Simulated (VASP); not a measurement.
TiNCl:

```
Ti Cl N
1.0
     3.25800    0.00000    0.00000
     0.00000    3.93700    0.00000
     0.00000    0.00000    7.80300
Ti Cl N
2 2 2
Direct
  0.50000 0.00000 0.90000
  0.00000 0.50000 0.10000
  0.00000 0.00000 0.67000
  0.50000 0.50000 0.33000
  0.00000 0.00000 0.05000
  0.50000 0.50000 0.95000
```

* Program: VASP 6.6.1
* Task: relaxation of cell and atoms
* Functional: LDA
* Potentials or basis: VASP PAW LDA potentials, release 64 (Ti_sv, Cl, N)
* Cutoff: 600 eV
* k mesh: 8 × 6 × 4
* Occupations: gaussian, width 0.02 eV
* Spin: no spin polarisation

At the start: pressure -4.8 GPa; volume 16.68 Å³/atom.

Task: Where does the relaxation end?

Result: Over 20 steps the energy falls by 12.3 meV/atom and the volume is 15.73 Å³/atom (-5.7 %); space group Pmmn (No. 59, to 0.05 Å).

Step by step:
| step | energy change (eV) | largest force (eV/Å) | pressure (GPa) | volume (Å³) |
| --- | --- | --- | --- | --- |
| 1 | 0.0000 | 0.7405 | -4.77 | 100.09 |
| 2 | 0.0397 | 0.9799 | 7.07 | 93.06 |
| 3 | -0.0668 | 0.1186 | 0.01 | 96.87 |
| 4 | -0.0668 | 0.1212 | 0.11 | 96.81 |
| 5 | -0.0678 | 0.0572 | -0.05 | 96.85 |
| 6 | -0.0678 | 0.0701 | -0.08 | 96.85 |
| 7 | -0.0685 | 0.0258 | -0.20 | 96.77 |
| 8 | -0.0686 | 0.0641 | -0.38 | 96.64 |
| 9 | -0.0687 | 0.0314 | -0.27 | 96.69 |
| 10 | -0.0692 | 0.0389 | -0.17 | 96.50 |
| 11 | -0.0701 | 0.0615 | 0.19 | 95.93 |
| 12 | -0.0694 | 0.1073 | 0.95 | 94.80 |
| 13 | -0.0703 | 0.0768 | 0.44 | 95.57 |
| 14 | -0.0706 | 0.0703 | 0.39 | 95.50 |
| 15 | -0.0716 | 0.0515 | 0.29 | 95.30 |
| 16 | -0.0726 | 0.0658 | 0.12 | 94.88 |
| 17 | -0.0727 | 0.0849 | 0.05 | 94.73 |
| 18 | -0.0732 | 0.0740 | -0.01 | 94.67 |
| 19 | -0.0737 | 0.0414 | -0.15 | 94.52 |
| 20 | -0.0739 | 0.0193 | 0.04 | 94.36 |

Final structure:
```cif
data_structure
_symmetry_space_group_name_H-M 'P 1'
_symmetry_Int_Tables_number 1
_cell_length_a 3.2065
_cell_length_b 3.9000
_cell_length_c 7.5458
_cell_angle_alpha 90.000
_cell_angle_beta 90.000
_cell_angle_gamma 90.000
_cell_volume 94.36
loop_
_atom_site_label
_atom_site_type_symbol
_atom_site_fract_x
_atom_site_fract_y
_atom_site_fract_z
_atom_site_occupancy
Ti1 Ti 0.50000 0.00000 0.90005 1
Ti2 Ti 0.00000 0.50000 0.09995 1
Cl1 Cl 0.00000 0.00000 0.66107 1
Cl2 Cl 0.50000 0.50000 0.33893 1
N1 N 0.00000 0.00000 0.05189 1
N2 N 0.50000 0.50000 0.94811 1
```

The LDA cell relaxation behind this (6 atoms in its input) needed 9.4 min of wall time on 2 MPI ranks of Intel Xeon 6975P-C (Granite Rapids). Command: `mpirun -np 2 vasp_std > vasp.out`. The host was shared with other jobs, which can slow a run.
